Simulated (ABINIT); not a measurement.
Ag2S:

```
Ag S
1.0
     0.00000    3.12399    3.12399
     3.12399    0.00000    3.12399
     3.12399    3.12399    0.00000
Ag S
2 1
Direct
  0.25000 0.25000 0.25000
  0.75000 0.75000 0.75000
  0.00000 0.00000 0.00000
```

The cell is a database's computed one.

Base run:

| Item | Value |
| --- | --- |
| Program | ABINIT 10.8.3 (patched build) |
| Functional | BP86 |
| Potentials or basis | JTH PAW PBE v2.0 |
| Cutoff | 544 eV |
| k mesh | 7 × 7 × 7 |
| Occupations | fermi-dirac, width 0.05 eV |
| Spin | no spin polarisation |

Its results: band gap on the k mesh none (metal or under the smearing width); pressure 0.1 GPa.

Problem. After a change of settings the same cell gave: band gap on the k mesh none (metal or under the smearing width); pressure 3.8 GPa. Which change was it?
A. functional from BP86 to PBEsol; k mesh from 7 × 7 × 7 to 4 × 4 × 4
B. functional from BP86 to HCTH407
C. functional from BP86 to WC
D. functional from BP86 to SOGGA

Solution. B.

Caveats: the PAW data sets were made with another functional, which shifts forces and pressure a little.

Cost: 9 timed runs behind this (inputs of 3 atoms) took 13 s to 2.1 min of wall time each (median 1.7 min), on one thread of Arm Neoverse V1. Of these: PBE single point, 13 s; HCTH407 band structure, 2.1 min. Launch command: `abinit run.abi > log 2>&1`. This isn't a like-for-like benchmark. The hosts were shared with other jobs, which can slow a run.
